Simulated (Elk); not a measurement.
An Elk run on Sb with settings drawn from a wide range, so not all are converged; totals and levels move with the basis, and no second program has checked them. The calculation used DFT, LDA (von Barth-Hedin), all-electron APW+lo, Dirac cores, scalar-relativistic bands in Elk 11.2.3 with local patches. Elk's input is in atomic units.

Command: `OMP_NUM_THREADS=1 elk` The run took about 64 s on 1 thread of a shared machine.

```
tasks
  0
  110
  115
  10
  33
  43
  53

xctype
  5

rgkmax
  8

gmaxvr
  12

lmaxapw
  12

lmaxo
  8

lmaxi
  2

nrmtscf
  2.5

nempty
  12

epspot
  1e-07

epsengy
  1e-05

maxscl
  60

swidth
  0.004

stype
  3

lradstp
  4

mixtype
  3

hmaxvr
  6

tforce
  .true.

sppath
  './'

avec
  6.13570638913 0.00000000000 0.00000000000
  0.00000000000 8.42182747669 0.00000000000
  -0.24749574818 0.00000000000 8.54227933683

atoms
  1
  'Sb.in'
  2
  0.956648000000 0.750000000000 0.763535000000   0.000 0.000 0.000
  0.043352000000 0.250000000000 0.236465000000   0.000 0.000 0.000

ngridk
  7 5 5

wplot
  120 100 1
  -0.55 0.3

plot3d
  0 0 0
  1 0 0
  0 1 0
  0 0 1
  17 23 23
```

Muffin-tin radii in the species files: Sb 2.60 bohr.

Structure from Materials Project entry mp-632286 (possibly hypothetical), not relaxed further. The listed cell was then made from it by scaling, straining or moving an atom.

Spin–orbit coupling is left out, though it moves levels of the heavy atoms by tenths of an eV or more.

What does the run give?

It converged; total energy -12958.0234 Ha, charge error 0.0016 e; sphere charges Sb1 48.89, Sb2 48.89 e; gap none; Sb1 core levels 1s 30245.4, 2s 4598.0, 2p1/2 4303.6, 2p3/2 4052.1, 3s 897.1, 3p1/2 776.6, 3p3/2 730.2, 3d3/2 516.6, 3d5/2 506.9, 4s 143.6, 4p1/2 102.8, 4p3/2 94.1 eV below the Fermi level; 16 SCF iterations.
